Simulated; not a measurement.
Geometry optimisation: input, command and trajectory.

```yaml
crystal:
  lattice:
    - [1.9740328362, 1.9740328362, 0.0]
    - [-1.9256496785, 1.9256496785, 0.0]
    - [0.0, 0.0, 3.8512993569]
  atoms:
    - { symbol: Ir, position: [0.0, 0.0, 0.0] }
    - { symbol: Ir, position: [0.5, 0.5, 0.5] }
basis:
  ecutwfc: 420
kpoints:
  mp_grid: { grid: [18, 18, 14] }
hamiltonian:
  xc: pbe
scf:
  occupations: { method: gaussian, width: 0.1 }
output:
  forces: true
  stress: true
  eigenvalues: true
relax:
  adjacent_minimum: "off"
  f_tol: 0.008
  max_steps: 40
  cell: { stress_tol: 0.015, fix: [a, angles] }
```

```bash
dft run input.yaml --threads 1 --pin off --max-ram 2560MiB --backend cpu --events-out ev --progress --plain --runs-dir out
```

All numbers below come from DFT PBE, scalar-relativistic, plane waves, PAW.

Of 5 frames 4 are shown, positions in Å and forces in eV/Å; the SCF threshold varies from step to step. Steps run on the plane waves of an earlier cell, with a Pulay correction in the pressure. The basis is chosen afresh for the last frame, the zero of the energies, and at times for earlier ones too; energy and pressure step there, also at an unchanged geometry. The mark taken_back stands on steps that the optimiser undid.

```xyz
2
Lattice="1.9740 1.9740 0.0000 -1.9257 1.9257 0.0000 0.0000 0.0000 3.8513" Properties=species:S:1:pos:R:3:forces:R:3 pbc="T T T" step=1 free_energy_over_end_meV_per_atom=0.21 pressure_GPa=-3.08
Ir    0.0000    0.0000    0.0000    0.0000    0.0000    0.0000
Ir    0.0242    1.9498    1.9257    0.0000    0.0000    0.0000
2
Lattice="1.9740 1.9740 0.0000 -1.9384 1.9384 0.0000 0.0000 0.0000 3.8352" Properties=species:S:1:pos:R:3:forces:R:3 pbc="T T T" step=2 free_energy_over_end_meV_per_atom=0.45 pressure_GPa=-3.92 taken_back
Ir    0.0000    0.0000    0.0000    0.0000    0.0000    0.0000
Ir    0.0178    1.9562    1.9176    0.0000    0.0000    0.0000
2
Lattice="1.9740 1.9740 0.0000 -1.9310 1.9310 0.0000 0.0000 0.0000 3.8443" Properties=species:S:1:pos:R:3:forces:R:3 pbc="T T T" step=3 free_energy_over_end_meV_per_atom=0.01 pressure_GPa=-3.41
Ir    0.0000    0.0000    0.0000    0.0000    0.0000    0.0000
Ir    0.0215    1.9525    1.9221    0.0000    0.0000    0.0000
2
Lattice="1.9740 1.9740 0.0000 -1.9308 1.9308 0.0000 0.0000 0.0000 3.8443" Properties=species:S:1:pos:R:3:forces:R:3 pbc="T T T" step=5 free_energy_over_end_meV_per_atom=0.00 pressure_GPa=-3.40
Ir    0.0000    0.0000    0.0000    0.0000    0.0000    0.0000
Ir    0.0216    1.9524    1.9222    0.0000    0.0000    0.0000
```

Time: 100 s on 1 thread of Arm Neoverse V2, on a shared host, peak memory 0.66 GiB.

Spin–orbit coupling is left out, which can shift energies with elements as heavy as these.